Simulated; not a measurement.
The system is TiAg.

```
Ag Ti
1.0
     2.90381    0.00000    0.00000
     0.00000    2.90381    0.00000
     0.00000    0.00000    8.13270
Ag Ti
2 2
Direct
  0.50000 0.00000 0.62675
  0.00000 0.50000 0.37325
  0.50000 0.00000 0.11651
  0.00000 0.50000 0.88349
```

The cell comes from a database or a generator and needn't be the stable form of this composition.

| Property | Result |
| --- | --- |
| Program | unnamed code |
| Task | relaxation of cell and atoms |
| Functional | PBEsol |
| Potentials or basis | built-in PAW |
| Cutoff | 420 eV (not typed: the program's choice for these potentials) |
| k mesh | 9 × 9 × 4 |
| Occupations | fermi-dirac, width 0.05 eV |
| Spin | no spin polarisation |

At the start: volume 17.14 Å³/atom.

**Question.** Where does the relaxation end?

**Answer.** It ends after 4 steps and the volume is 16.61 Å³/atom (-3.1 %); space group P4/nmm (No. 129, to 0.05 Å).

Step by step:
```tsv
step	energy change (eV)	largest force (eV/Å)	volume (Å³)
1	0.0000	0.1302	68.58
2	-0.0274	0.0089	66.57
3	-0.0276	0.0058	66.43
4	-0.0272	0.0058	66.43
```

Final structure:
```
Ag Ti
1.0
     2.86452    0.00000    0.00000
     0.00000    2.86452    0.00000
     0.00000    0.00000    8.09632
Ag Ti
2 2
Direct
  0.50000 0.00000 0.62760
  0.00000 0.50000 0.37240
  0.50000 0.00000 0.11579
  0.00000 0.50000 0.88421
```

Caveat: the plane-wave basis is chosen anew once the cell has moved, so the energies of steps on either side of that aren't comparable; the PAW data sets come from PBE, with cores solved anew for the run's functional, which leaves a small shift of forces and pressure.

Cost: the PBEsol cell relaxation behind this (4 atoms in its input) took 15 s of wall time on 2 threads of Arm Neoverse V2, with a peak memory of 0.41 GiB. The command was `dft run input.yaml --threads 2 --pin off --max-ram 5632MiB --backend cpu --events-out ev --progress --plain --runs-dir out`. The host was shared with other jobs. The program was a development build.
